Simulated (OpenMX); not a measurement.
# HfN (Fm-3m) in OpenMX: reference runs

How does HfN come out in PBE? The cell is run as given and disturbed.

Everything below comes from runs of OpenMX 3.8.5. Logs are shortened: lines on timing, memory, paths and dates and some standing lists are left out, and cuts for length are marked.

**1. The structure**

Symmetry: Fm-3m, No. 225, cubic system. The conventional cell has a = 4.512 Å, b = 4.512 Å, c = 4.512 Å, α = 90.00°, β = 90.00°, γ = 90.00°. Hf (site symmetry m-3m) is surrounded by 6 N at 2.26 Å. N (site symmetry m-3m) is surrounded by 6 Hf at 2.26 Å.

**2. Single point, PBE**

File HfN.dat:

```
System.CurrrentDirectory             ./
System.Name                          HfN
DATA.PATH                            ./DFT_DATA13
level.of.stdout                      1
level.of.fileout                     0
Species.Number                       2
<Definition.of.Atomic.Species
  Hf  Hf7.0-s3p2d2f1         Hf_PBE13
  N   N6.0-s2p2d1            N_PBE13
Definition.of.Atomic.Species>

Atoms.Number                         2
Atoms.SpeciesAndCoordinates.Unit     FRAC
<Atoms.SpeciesAndCoordinates
    1  Hf    0.0000000000    0.0000000000    0.0000000000   6.000  6.000
    2  N     0.5000000000    0.5000000000    0.5000000000   2.500  2.500
Atoms.SpeciesAndCoordinates>

Atoms.UnitVectors.Unit               Ang
<Atoms.UnitVectors
     0.0000000000    2.2560000000    2.2560000000
     2.2560000000    0.0000000000    2.2560000000
     2.2560000000    2.2560000000    0.0000000000
Atoms.UnitVectors>

scf.XcType                           GGA-PBE
scf.SpinPolarization                 off
scf.ElectronicTemperature            580.226
scf.energycutoff                     400.0
scf.maxIter                          100
scf.EigenvalueSolver                 band
scf.Kgrid                            11 11 11
scf.Mixing.Type                      rmm-diisk
scf.Init.Mixing.Weight               0.05
scf.Min.Mixing.Weight                0.001
scf.Max.Mixing.Weight                0.3
scf.Mixing.History                   25
scf.Mixing.StartPulay                8
scf.criterion                        1.0e-8
scf.stress.tensor                    on
MD.Type                              nomd
```

Potentials or basis: OpenMX 2013 PBE set, Hf7.0-s3p2d2f1, N6.0-s2p2d1, grid cutoff 400 Ry.

On the command line:

```bash
openmx HfN.dat -nt 1 > HfN.std
```

HfN.out:

```text
Required cutoff energy (Ryd) for 3D-grids = 400.0000
      Used cutoff energy (Ryd) for 3D-grids = 417.0471, 417.0471, 417.0471
  Num. of grids of a-, b-, and c-axes = 32, 32, 32

  Num.Grid1.    32
  Num.Grid2.    32
  Num.Grid3.    32

  Cell_Volume =    154.968628302677 (Bohr^3)
  GridVol     =      0.004729267221 (Bohr^3)
  Cell vectors (bohr) of the grid cell (gtv)
    gtv_a =  0.000000000000,  0.133225682195,  0.133225682195
    gtv_b =  0.133225682195,  0.000000000000,  0.133225682195
    gtv_c =  0.133225682195,  0.133225682195,  0.000000000000
    |gtv_a| =  0.188409566616
    |gtv_b| =  0.188409566616
    |gtv_c| =  0.188409566616

***********************************************************

***********************************************************
                  SCF history at MD= 1
***********************************************************

   SCF=   1  NormRD=  1.000000000000  Uele= -17.128884599674
   SCF=   2  NormRD=  1.785320059336  Uele= -17.101742439869
   SCF=   3  NormRD=  1.719103312346  Uele= -17.096835760766
   SCF=   4  NormRD=  0.856454156022  Uele= -17.039491234915
   SCF=   5  NormRD=  0.383122951553  Uele= -17.018047548354
   SCF=   6  NormRD=  0.269282044812  Uele= -17.021512776470
   SCF=   7  NormRD=  0.192789922886  Uele= -17.031253881714
   SCF=   8  NormRD=  0.133242390225  Uele= -17.037498930166
   SCF=   9  NormRD=  0.005367473393  Uele= -17.045871631758
   SCF=  10  NormRD=  0.004515067389  Uele= -17.042860146806
   SCF=  11  NormRD=  0.000192074035  Uele= -17.043050142911
   SCF=  12  NormRD=  0.000021420315  Uele= -17.043107010845
   SCF=  13  NormRD=  0.000000704628  Uele= -17.043095754464
   SCF=  14  NormRD=  0.000000069174  Uele= -17.043095943883
   SCF=  15  NormRD=  0.000000006077  Uele= -17.043095962440
   SCF=  16  NormRD=  0.000000001038  Uele= -17.043095965088

***********************************************************
        Total energy (Hartree) at MD = 1
***********************************************************

  Uele.        -17.043095965088

  Ukin.         22.437616322532
  UH0.       -1107.704181525887
  UH1.           0.027291857860
  Una.         -25.404714312068
  Unl.          -1.695643070898
  Uxc0.         -7.320750890326
  Uxc1.         -7.320750890326
  Ucore.      1062.919408257898
  Uhub.          0.000000000000
  Ucs.           0.000000000000
[... 113 lines left out ...]
                    Up spin      Down spin     Sum           Diff
      1   Hf      5.674254789  5.674254789  11.348509578   0.000000000
      2    N      2.825745211  2.825745211   5.651490422   0.000000000

 Sum of MulP: up   =     8.50000 down          =     8.50000
              total=    17.00000 ideal(neutral)=    17.00000

  Decomposed Mulliken populations

    1   Hf          Up spin      Down spin     Sum           Diff
            multiple
  s           0    1.001266508  1.001266508   2.002533016   0.000000000
   sum over m      1.001266508  1.001266508   2.002533016   0.000000000
  s           1    0.166442433  0.166442433   0.332884866   0.000000000
   sum over m      0.166442433  0.166442433   0.332884866   0.000000000
  s           2    0.020030930  0.020030930   0.040061859   0.000000000
   sum over m      0.020030930  0.020030930   0.040061859   0.000000000
   sum over m+mul  1.187739871  1.187739871   2.375479742   0.000000000
  px          0    0.998704375  0.998704375   1.997408749   0.000000000
  py          0    0.998704368  0.998704368   1.997408737   0.000000000
  pz          0    0.998704377  0.998704377   1.997408755   0.000000000
   sum over m      2.996113120  2.996113120   5.992226241   0.000000000
  px          1    0.062222007  0.062222007   0.124444015   0.000000000
  py          1    0.062221760  0.062221760   0.124443521   0.000000000
  pz          1    0.062221721  0.062221721   0.124443443   0.000000000
   sum over m      0.186665489  0.186665489   0.373330978   0.000000000
   sum over m+mul  3.182778610  3.182778610   6.365557219   0.000000000
  d3z^2-r^2   0    0.209546708  0.209546708   0.419093415   0.000000000
  dx^2-y^2    0    0.209546818  0.209546818   0.419093635   0.000000000
  dxy         0    0.237605615  0.237605615   0.475211230   0.000000000
  dxz         0    0.237605891  0.237605891   0.475211783   0.000000000
  dyz         0    0.237607065  0.237607065   0.475214130   0.000000000
   sum over m      1.131912097  1.131912097   2.263824194   0.000000000
  d3z^2-r^2   1    0.003827798  0.003827798   0.007655596   0.000000000
  dx^2-y^2    1    0.003827783  0.003827783   0.007655567   0.000000000
  dxy         1   -0.007858882 -0.007858882  -0.015717763   0.000000000
  dxz         1   -0.007858890 -0.007858890  -0.015717779   0.000000000
  dyz         1   -0.007858877 -0.007858877  -0.015717753   0.000000000
   sum over m     -0.015921067 -0.015921067  -0.031842133   0.000000000
   sum over m+mul  1.115991030  1.115991030   2.231982061   0.000000000
  f5z^2-3r^2  0    0.036566028  0.036566028   0.073132055   0.000000000
  f5xz^2-xr^2 0    0.025297122  0.025297122   0.050594245   0.000000000
  f5yz^2-yr^2 0    0.025297252  0.025297252   0.050594505   0.000000000
  fzx^2-zy^2  0    0.018535949  0.018535949   0.037071898   0.000000000
  fxyz        0    0.022439607  0.022439607   0.044879213   0.000000000
  fx^3-3*xy^2 0    0.029804657  0.029804657   0.059609315   0.000000000
  f3yx^2-y^3  0    0.029804663  0.029804663   0.059609326   0.000000000
   sum over m      0.187745278  0.187745278   0.375490556   0.000000000
   sum over m+mul  0.187745278  0.187745278   0.375490556   0.000000000

    2    N          Up spin      Down spin     Sum           Diff
            multiple
  s           0    0.826073194  0.826073194   1.652146388   0.000000000
   sum over m      0.826073194  0.826073194   1.652146388   0.000000000
  s           1    0.003972258  0.003972258   0.007944517   0.000000000
   sum over m      0.003972258  0.003972258   0.007944517   0.000000000
   sum over m+mul  0.830045452  0.830045452   1.660090904   0.000000000
  px          0    0.658483882  0.658483882   1.316967764   0.000000000
  py          0    0.658483998  0.658483998   1.316967995   0.000000000
  pz          0    0.658484022  0.658484022   1.316968043   0.000000000
   sum over m      1.975451901  1.975451901   3.950903803   0.000000000
  px          1   -0.002617034 -0.002617034  -0.005234069   0.000000000
  py          1   -0.002617043 -0.002617043  -0.005234086   0.000000000
  pz          1   -0.002617045 -0.002617045  -0.005234091   0.000000000
   sum over m     -0.007851123 -0.007851123  -0.015702246   0.000000000
   sum over m+mul  1.967600778  1.967600778   3.935201557   0.000000000
  d3z^2-r^2   0    0.003083832  0.003083832   0.006167665   0.000000000
  dx^2-y^2    0    0.003083834  0.003083834   0.006167668   0.000000000
  dxy         0    0.007310409  0.007310409   0.014620819   0.000000000
  dxz         0    0.007310425  0.007310425   0.014620850   0.000000000
  dyz         0    0.007310480  0.007310480   0.014620959   0.000000000
   sum over m      0.028098981  0.028098981   0.056197961   0.000000000
   sum over m+mul  0.028098981  0.028098981   0.056197961   0.000000000

***********************************************************
       xyz-coordinates (Ang) and forces (Hartree/Bohr)
***********************************************************

<coordinates.forces
  2
    1    Hf     0.00000   0.00000   0.00000   0.000000000291 -0.000000000000  0.000000000000
    2     N     2.25600   2.25600   2.25600  -0.000000000290  0.000000000000 -0.000000000000
coordinates.forces>

***********************************************************
       Fractional coordinates of the final structure
***********************************************************

     1     Hf     0.00000000000000   0.00000000000000   0.00000000000000
     2      N     0.50000000000000   0.50000000000000   0.50000000000000
```

HfN.std:

```text
*******************************************************
 Welcome to OpenMX   Ver. 3.8.5
 Copyright (C), 2002-2014, T. Ozaki
 OpenMX comes with ABSOLUTELY NO WARRANTY.
 This is free software, and you are welcome to
 redistribute it under the constitution of the GNU-GPL.
*******************************************************
[... 216 lines left out ...]
  Uzs   =       0.000000000000
  Uzo   =       0.000000000000
  Uef   =       0.000000000000
  UvdW  =       0.000000000000
  Utot  =     -64.061724251213

*******************************************************
             MD or geometry opt. at MD = 1
*******************************************************

outputting data on grids to files...

The calculation was normally finished.
```

Run time: 2.6 min. Hardware: 1 thread of Arm Neoverse V1, shared host; peak memory 0.74 GiB.

What came out:

| Quantity | Value |
| --- | --- |
| Free energy | -1743.2147 eV |
| Pressure | 5.1 GPa |
| Band gap on the k mesh | none (metal or under the smearing width) |
| Mulliken charges | Hf +0.65; N -0.65 e |

Caveat: Mulliken charges move with the basis; the basis of atomic orbitals isn't converged, which shifts pressures, moduli and gaps. Spin-orbit coupling is left out, which matters for the levels of Hf.

(Continued in part 2 of 2.)
